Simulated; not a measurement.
TlI: the effect of functional

Crystal: TlI.

```
Tl I
1.0
     4.25324    0.00000    0.00000
     0.00000    4.25324    0.00000
     0.00000    0.00000    4.25324
Tl I
1 1
Direct
  0.00000 0.00000 0.00000
  0.50000 0.50000 0.50000
```

The cell isn't the ideal one: volume scaled by 1.04.

Alike in all runs:

| Property | Result |
| --- | --- |
| Program | unnamed code |
| Task | single point |
| Potentials or basis | all-electron LAPW, scalar-relativistic |
| Cutoff | 123 eV (chosen from the basis error) |
| Basis error allowed | 0.001 eV/atom |
| k mesh | 6 × 6 × 6 |
| Occupations | fermi-dirac, width 0.05 eV |
| Spin | no spin polarisation |

**Question.** One run gave: gap on the mesh 2.09 eV; pressure -0.1 GPa. Which functional did it use?
A. PBEsol
B. r2SCAN
C. LDA

**Answer.** B.

```csv
functional,gap on the mesh (eV),pressure (GPa)
LDA,1.59,-2.7
PBEsol,1.65,-1.5
r2SCAN,2.09,-0.1
```

Caveats: spin-orbit coupling is left out, which as a rule narrows the gap of such compounds by several tenths of an eV.

A k mesh can miss the band edges.

Runs at the PBE level aren't shown here.

Wall time of the runs with 2 atoms in the input: LDA single point, 4 s; PBEsol single point, 4.3 s; r2SCAN single point, 5.8 s. They ran on one thread of Intel Xeon Platinum 8488C (Sapphire Rapids). The times give a sense of scale, and aren't a controlled comparison. The hosts were shared with other jobs. The program was a development build.
